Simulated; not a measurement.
ZnCdSe₂, space group R3m, a convergence test of the plane-wave cutoff

Computed with the Python package of the program (0.2.0).

Run as a notebook:

**Cell 1**
```python
import dft as az
import numpy as np
from tabulate import tabulate
```

**Cell 2**
```python
vectors = np.array([
    [2.112477, 1.219639, 6.916836],
    [-2.112477, 1.219639, 6.916836],
    [0.0, -2.439278, 6.916836],
])
system = (
    az.Lattice.of(vectors)
    .atom("Zn", (0.499804, 0.499804, 0.499804))
    .atom("Cd", (0.000828, 0.000828, 0.000828))
    .atom("Se", (0.130346, 0.130346, 0.130346))
    .atom("Se", (0.619022, 0.619022, 0.619022))
)
```

**Cell 3**
```python
len(system.resolved().sites)
```
Output:
```text
4
```

**Cell 4**
```python
job = system.calculation()
job = job.occupations(az.OccupationsMethod.FIXED)
job = job.functional(az.Functional.LDA)
job = job.kpoints(6, 6, 6, center="gamma").scf(tolerance=1e-10)
job = job.stress()
```

**Cell 5**
```python
rows = []
for value in [300, 375, 450, 525, 600]:
    r = job.basis(value).run(threads=1, backend="cpu").report
    rows.append((value, r["free_energy_ev"] / len(r["lattice"]["sites"]), r["n_iterations"], sum(r["stress_gpa"][i][i] for i in range(3)) / 3, r["n_pw"]))

print(tabulate(rows, headers=["cutoff (eV)", "F/atom (eV)", "iterations", "P (GPa)", "plane waves"], floatfmt=".4f", tablefmt="simple"))
```
Output:
```text
DeckWarning: basis.ecutwfc = 300 eV is below the records' recommended 420 eV, and the density's cutoff is lower with it unless basis.ecutrho_ratio is high enough to keep the records' density cutoff: compare with a run at a higher cutoff
DeckWarning: basis.ecutwfc = 375 eV is below the records' recommended 420 eV, and the density's cutoff is lower with it unless basis.ecutrho_ratio is high enough to keep the records' density cutoff: compare with a run at a higher cutoff
  cutoff (eV)    F/atom (eV)    iterations    P (GPa)    plane waves
-------------  -------------  ------------  ---------  -------------
          300     -5533.1290            11    -4.7675           1237
          375     -5533.2031            11    -4.8953           1779
          450     -5533.2045            11    -4.9048           2345
          525     -5533.2050            11    -4.9061           2923
          600     -5533.2052            11    -4.9066           3585
```

**Cell 6**
```python
for row in rows[:-1]:
    shift = 1000 * (row[1] - rows[-1][1])
    print(f"{row[0]}: {shift:+.2f} meV/atom" + ("  (within 2 meV)" if abs(shift) < 2 else ""))
```
Output:
```text
300: +76.20 meV/atom
375: +2.12 meV/atom
450: +0.70 meV/atom  (within 2 meV)
525: +0.23 meV/atom  (within 2 meV)
```

From 450 eV on it stays within 2 meV an atom of the value at 600 eV; the first row (300 eV) is off by 76.2 meV and the last but one by 0.23 meV. The energy falls steadily, as expected when plane waves are added. The pressure moves from -4.77 to -4.91 GPa (the program's stress holds a Pulay correction, so it settles early). The last run costs about 2.2 times the first.

Reading the output:
- Pressure is positive in compression.
- The structure comes from a database of computed cells and needn't be a stable or known phase.
- Warnings are shown shortened and without file and line.
- Shifts are counted from the last row, which is itself no proven limit.
- Run time: 61 s on 1 thread of Arm Neoverse V2 (shared host), peak memory 0.55 GiB.
